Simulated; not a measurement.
YHg: course of a relaxation

All numbers below come from DFT r2SCAN, scalar-relativistic, plane waves, PAW. (500 eV cutoff, 14×14×14 k-mesh, Gaussian smearing of 0.10 eV, no spin polarisation)

What was changed: biaxial strain in the a-b plane, c and atoms relaxed: +6.0 %.

Spin–orbit coupling is left out, which can shift energies with elements as heavy as these.

Command:

```bash
dft run input.yaml --threads 1 --pin off --max-ram 2560MiB --backend cpu --events-out ev --progress --plain --runs-dir out
```

Input:

```yaml
crystal:
  lattice:
    - [3.9268685068, 0.0, 0.0]
    - [0.0, 3.9268685068, 0.0]
    - [0.0, 0.0, 3.5712275854]
  atoms:
    - { symbol: "Y", position: [0.5, 0.5, 0.5] }
    - { symbol: Hg, position: [0.0, 0.0, 0.0] }
basis:
  ecutwfc: 500
kpoints:
  mp_grid: { grid: [14, 14, 14] }
hamiltonian:
  xc: r2scan
scf:
  occupations: { method: gaussian, width: 0.1 }
output:
  forces: true
  stress: true
  eigenvalues: true
  write_density: true
  write_potential: true
  elf: true
  volumetric_format: npy
relax:
  adjacent_minimum: "off"
  f_tol: 0.008
  max_steps: 40
  cell: { stress_tol: 0.015, fix: [a, b, gamma] }
```

F is the free energy. Steps run on the plane waves of an earlier cell, but the last one, and at times one on the way, on a freshly chosen basis, so a repeated geometry can differ a little in energy. The held parts of the cell keep their stress, so P needn't end at zero.

Steps:

```json
{"step": "1", "F − F(1) (eV)": "0.0000", "largest force component (eV/Å)": "0.000", "V (Å³/atom)": "27.535", "P (GPa)": "-4.83"}
{"step": "2", "F − F(1) (eV)": "-0.0087", "largest force component (eV/Å)": "0.000", "V (Å³/atom)": "26.942", "P (GPa)": "-3.69"}
{"step": "3", "F − F(1) (eV)": "-0.0088", "largest force component (eV/Å)": "0.000", "V (Å³/atom)": "26.895", "P (GPa)": "-3.60"}
{"step": "4", "F − F(1) (eV)": "-0.0084", "largest force component (eV/Å)": "0.000", "V (Å³/atom)": "26.895", "P (GPa)": "-3.60"}
```

Relaxed structure:

```
CELL_PARAMETERS angstrom
3.92687 0.00000 0.00000
0.00000 3.92687 0.00000
0.00000 0.00000 3.48825
ATOMIC_POSITIONS crystal
Y 0.50000 0.50000 0.50000
Hg 0.00000 0.00000 0.00000
```

The structure is tetragonal, space group P4/mmm (No. 123). The conventional cell has a = 3.927 Å, b = 3.927 Å, c = 3.488 Å, α = 90.00°, β = 90.00°, γ = 90.00°. Y (site symmetry 4/mmm) has 8 Hg at 3.28 Å and 2 Y at 3.49 Å as nearest neighbours. Hg (site symmetry 4/mmm) has 8 Y at 3.28 Å and 2 Hg at 3.49 Å as nearest neighbours.

The run converged. Time: 2.4 min on 1 thread of Arm Neoverse V2 (shared host), peak memory 0.71 GiB.